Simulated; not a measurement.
The system is Cl.

```
CELL_PARAMETERS angstrom
3.14500 -2.25000 0.00000
3.14500 2.25000 0.00000
0.00000 0.00000 8.21000
ATOMIC_POSITIONS crystal
Cl 0.37000 0.63000 0.40000
Cl 0.13000 0.87000 0.90000
Cl 0.63000 0.37000 0.60000
Cl 0.87000 0.13000 0.10000
```

Base run:

* Program: an electronic-structure code
* Functional: LDA
* Potentials or basis: all-electron LAPW, scalar-relativistic
* Cutoff: 283 eV (chosen from the basis error)
* Basis error allowed: 0.002 eV/atom
* k mesh: 7 × 7 × 4
* Occupations: fermi-dirac, width 0.05 eV
* Spin: no spin polarisation

Its results: band gap on the k mesh 2.34 eV, indirect (least direct gap 2.40 eV); pressure -2.4 GPa; largest force 0.193 eV/Å.

The run is repeated on the same cell with these changes: functional from LDA to r2SCAN. What comes out?

Band gap on the k mesh 2.88 eV, indirect (least direct gap 2.93 eV); pressure -0.7 GPa; largest force 0.201 eV/Å.

r2SCAN gives the wider gap, since meta-GGAs in the generalised Kohn-Sham scheme recover part of the derivative discontinuity.

Wall-clock times with 4 atoms in the input: LDA band structure, 35 s; r2SCAN band structure, 47 s. They ran on 2 threads of AMD EPYC 7R43 (Zen 3). The times give a sense of scale, and aren't a controlled comparison. The hosts were shared, and the program was a development build.
